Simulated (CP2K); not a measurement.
**Cu3Pt under changes of volume**

One of the cells (12.766 Å³/atom); the others are scaled copies at fixed shape and fractional positions:

```
Pt Cu
1.0
     3.71000    0.00000    0.00000
     0.00000    3.71000    0.00000
     0.00000    0.00000    3.71000
Pt Cu
1 3
Direct
  0.00000 0.00000 0.00000
  0.50000 0.50000 0.00000
  0.50000 0.00000 0.50000
  0.00000 0.50000 0.50000
```

```yaml
Program: CP2K 2026.2
Functional: LDA
Potentials_or_basis: GTH_POTENTIALS Pt GTH-PADE-q18, Cu GTH-PADE-q11; TZVP-MOLOPT-PBE-GTH basis
Density_cutoff: 6123 eV
k_mesh: 7 × 7 × 7
Occupations: fermi-dirac, width 0.05 eV
Spin: no spin polarisation
```

```tsv
volume (Å³/atom)	energy over the lowest point (meV/atom)	pressure (GPa)
12.000	0.00	-1.4
12.256	5.65	-5.7
12.511	17.85	-9.6
12.766	35.95	-13.1
13.022	59.27	-16.2
13.277	87.22	-19.0
13.532	?	?
```

Problem. What does the run at 13.532 Å³/atom give?

Solution. Energy over the lowest point 119.35 meV/atom; pressure -21.5 GPa.

Worked out: A Birch-Murnaghan fit of order 3 (a polynomial in V^(-2/3)) to the other rows has its minimum at 11.93 Å³/atom, just outside them, with B0 = V·E''(V) = 224 GPa and B' = 4.4. It gives 119.26 meV/atom at 13.532 Å³/atom, against the run's 119.35, and -dE/dV = -21.3 GPa, against -21.5.

Energies are extrapolated to zero smearing.

Caveats: the basis of atomic orbitals isn't converged, which shifts pressures, moduli and gaps.

Timing: 7 timed runs behind this (LDA single point; inputs of 4 atoms) took 2.3 to 3.6 min of wall time each (median 2.7 min), on 3 MPI ranks of Arm Neoverse N1. Launch command: `OMP_NUM_THREADS=1 mpirun -n 3 cp2k.psmp -i cu3pt_eos.inp -o cu3pt_eos.out`. The hosts were shared, so the times are rough.
